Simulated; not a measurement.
CuO:

```xyz
4
Lattice="1.9910 -2.1536 0.0000 1.9910 2.1536 0.0000 0.0000 0.0000 5.1559" Properties=species:S:1:pos:R:3 pbc="T T T"
Cu    0.9955   -1.0768    0.0000
Cu    0.9955    1.0768    2.5780
O     1.9910    0.0000    1.2890
O     1.9910    0.0000    3.8669
```

Measurements of this composition are mostly on another form, of space group No. 15.

```yaml
Program: an electronic-structure code
Task: relaxation of cell and atoms
Functional: RPBE
Potentials_or_basis: built-in PAW
Cutoff: "420 eV (not typed: the program's choice for these potentials)"
k_mesh: 9 × 9 × 5
Occupations: fermi-dirac, width 0.05 eV
Spin: no spin polarisation
```

At the start: volume 11.05 Å³/atom.

Question: Where does the relaxation end?

Answer: It ends after 11 steps and the volume is 11.61 Å³/atom (+5.0 %); space group P4_2/mmc (No. 131, to 0.05 Å).

Step by step:
| step | energy change (eV) | largest force (eV/Å) | volume (Å³) |
| --- | --- | --- | --- |
| 1 | 0.0000 | 0.0000 | 44.21 |
| 2 | -0.0275 | 0.0000 | 45.24 |
| 3 | -0.0357 | 0.0000 | 46.27 |
| 4 | -0.0358 | 0.0000 | 46.31 |
| 5 | -0.0360 | 0.0000 | 46.28 |
| 6 | -0.0468 | 0.0000 | 46.28 |
| 7 | -0.0473 | 0.0000 | 46.42 |
| 8 | -0.0474 | 0.0000 | 46.44 |
| 9 | -0.0480 | 0.0000 | 46.44 |
| 10 | -0.0481 | 0.0000 | 46.44 |
| 11 | -0.0482 | 0.0000 | 46.44 |

Final structure:
```xyz
4
Lattice="2.1123 -2.1173 0.0000 2.1123 2.1173 0.0000 0.0000 0.0000 5.1921" Properties=species:S:1:pos:R:3 pbc="T T T"
Cu    1.0561   -1.0586    0.0000
Cu    1.0561    1.0586    2.5961
O     2.1123    0.0000    1.2980
O     2.1123    0.0000    3.8941
```

Caveat: the plane-wave basis is chosen anew once the cell has moved, so the energies of steps on either side of that aren't comparable; the pressure holds a Pulay correction of +0.6 GPa for the finite cutoff; the run has no spin polarisation; the PAW data sets come from PBE, with cores solved anew for the run's functional, which leaves a small shift of forces and pressure.

Timing: the RPBE cell relaxation behind this (4 atoms in its input) took 30 s (wall time) on 2 threads of Arm Neoverse V1, with a peak memory of 0.38 GiB. The command was `dft run input.yaml --threads 2 --pin off --max-ram 5632MiB --backend cpu --events-out ev --progress --plain --runs-dir out`. The host was shared, and the program was a development build.
